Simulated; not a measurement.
Wanted: the native input for a run.

- Task: relaxation of cell and atoms
- Functional: PBE
- Dispersion: D3(BJ)
- Potentials or basis: built-in PAW
- Cutoff: 420 eV (not typed: the program's choice for these potentials)
- k mesh: 7 × 7 × 7
- Occupations: fermi-dirac, width 0.05 eV
- Spin: collinear spin, ferromagnetic start
- Starting moments: [3.0, 3.0, 3.0, 3.0, 0.0, 0.0, 0.0, 0.0, 0.0, 0.0] μB

Crystal: Fe2O3 (Hematite).

```
CELL_PARAMETERS angstrom
2.51900 1.45435 4.59067
-2.51900 1.45435 4.59067
0.00000 -2.90869 4.59067
ATOMIC_POSITIONS crystal
Fe 0.35530 0.35530 0.35530
Fe 0.14470 0.14470 0.14470
Fe 0.64470 0.64470 0.64470
Fe 0.85530 0.85530 0.85530
O 0.55590 0.25000 0.94410
O 0.25000 0.94410 0.55590
O 0.94410 0.55590 0.25000
O 0.44410 0.75000 0.05590
O 0.75000 0.05590 0.44410
O 0.05590 0.44410 0.75000
```

The input as run:

input.yaml

```yaml
crystal:
  lattice:
    - [2.519, 1.4543453281, 4.5906666667]
    - [-2.519, 1.4543453281, 4.5906666667]
    - [0.0, -2.9086906562, 4.5906666667]
  atoms:
    - { symbol: Fe, position: [0.3553, 0.3553, 0.3553], spin: 3.0 }
    - { symbol: Fe, position: [0.1447, 0.1447, 0.1447], spin: 3.0 }
    - { symbol: Fe, position: [0.6447, 0.6447, 0.6447], spin: 3.0 }
    - { symbol: Fe, position: [0.8553, 0.8553, 0.8553], spin: 3.0 }
    - { symbol: O, position: [0.5559, 0.25, 0.9441] }
    - { symbol: O, position: [0.25, 0.9441, 0.5559] }
    - { symbol: O, position: [0.9441, 0.5559, 0.25] }
    - { symbol: O, position: [0.4441, 0.75, 0.0559] }
    - { symbol: O, position: [0.75, 0.0559, 0.4441] }
    - { symbol: O, position: [0.0559, 0.4441, 0.75] }
hamiltonian:
  xc: pbe
  pseudopotentials: { kind: paw }
  dispersion: d3bj
magnetization:
  spin_polarized: true
kpoints:
  mp_grid: { grid: [7, 7, 7] }
scf:
  occupations: { method: fermi_dirac, width: 0.05 }
output:
  forces: true
  stress: true
relax:
  f_tol: 0.01
  max_steps: 40
  cell: { stress_tol: 0.05 }
```

Potentials or basis: built-in PAW.

The run is started by

```bash
$ dft run input.yaml --threads 4 --pin off --max-ram 11264MiB --backend cpu --events-out ev --progress --plain --runs-dir out
```

It gave:

```yaml
Relaxed_volume: 8.63 Å³/atom
Relaxed_cell: a = 5.199 Å, b = 5.199 Å, c = 5.199 Å, α = 54.35°, β = 54.35°, γ = 54.35°
Space_group_after_relaxing_to_0.05_Å: R-3c (No. 167)
Energy_gained_by_relaxing: 137.7 meV/atom
Ionic_steps: 12
Pressure_after_relaxing: 0.0 GPa
Net_moment: 4.00 μB per cell
Absolute_moment: 4.08 μB per cell
Site_moments: Fe +0.86; O +0.03 μB
```

Caveat: the plane-wave basis is chosen anew once the cell has moved, so the energies of steps on either side of that aren't comparable; the pressure holds a Pulay correction of +1.0 GPa for the finite cutoff; the volume moved by -14 % from the deposited cell, more than functionals usually miss; only a ferromagnetic start was run, and an antiferromagnetic order may lie lower in energy.

Run time: 3.2 min on 4 threads of Intel(R) Xeon(R) Processor @ 2.70GHz (shared host), peak memory 0.85 GiB.
